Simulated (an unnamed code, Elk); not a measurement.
**SnSb: Kohn–Sham core eigenvalues**

```
CELL_PARAMETERS angstrom
2.15341 1.24327 3.57375
-2.15341 1.24327 3.57375
0.00000 -2.48655 3.57375
ATOMIC_POSITIONS crystal
Sn 0.00000 0.00000 0.00000
Sb 0.50000 0.50000 0.50000
```

Atoms are numbered in the order listed.

The cell is COD entry 9013158, as deposited and not checked against the literature; nothing was relaxed. It is an old determination, and later ones may differ.

All numbers below come from DFT, PBE, all-electron APW+lo, Dirac cores, scalar-relativistic bands (Elk 11.2.3 with local patches).

The runs use a Γ-centred 8×8×8 k mesh, Fermi–Dirac smearing of 0.0816 eV, R·Kmax = 8 on the mean sphere radius, lmax = 10, no spin polarisation; the unnamed code's LAPW agrees with Elk's plain run of this crystal in finding no gap (where the two part, Elk's levels and gaps are left out).

Levels are Kohn–Sham eigenvalues in eV below the Fermi level. Cores are solved by the Dirac equation on point nuclei, without Breit or QED terms; the bands are scalar-relativistic. These are initial-state values: measured binding energies are usually larger (except deep s levels of the heaviest atoms), while splittings and shifts carry over better.

Sn1 (sphere radius 2.60 bohr, 48.09 e inside): 1s 28991.4, 2s 4371.8, 2p1/2 4083.2, 2p3/2 3852.6, 3s 840.12, 3p1/2 722.94, 3p3/2 680.81, 3d3/2 473.78, 3d5/2 465.08, 4s 129.35
Sb2 (sphere radius 2.60 bohr, 49.00 e inside): 1s 30280.5, 2s 4602.4, 2p1/2 4305.3, 2p3/2 4053.4, 3s 898.53, 3p1/2 777.11, 3p3/2 730.65, 3d3/2 516.34, 3d5/2 506.69, 4s 143.95, 4p1/2 102.91, 4p3/2 94.32

What are the spin–orbit splittings of the core shells of Sn1?

2p 230.6 eV, 3p 42.1 eV, 3d 8.7 eV.

Shifts from these values (positive: deeper below the Fermi level) under changes of the run:

| change | Sn1 1s (eV) | Sn1 4s (eV) | Sb2 1s (eV) | Sb2 4p3/2 (eV) |
| --- | --- | --- | --- | --- |
| volume scaled by 0.97 | +0.01 | +0.02 | +0.02 | +0.04 |
| functional AM05 | -31.81 | ? | -32.61 | -0.23 |
| volume scaled by 1.03 | -0.01 | -0.02 | -0.02 | -0.03 |
| functional LDA | -34.28 | -0.49 | -35.14 | ? |

Give the missing entry: row "functional AM05", column "Sn1 4s (eV)".

-0.32.

What belongs in the row "functional LDA", column "Sb2 4p3/2 (eV)"?

-0.41.

Wall time of the runs with 2 atoms in the input: unnamed code, 71 s. They ran on one thread of Arm Neoverse V2 (where recorded). The times give a sense of scale. Some hosts were shared, so the times are rough. The unnamed code was a development build.
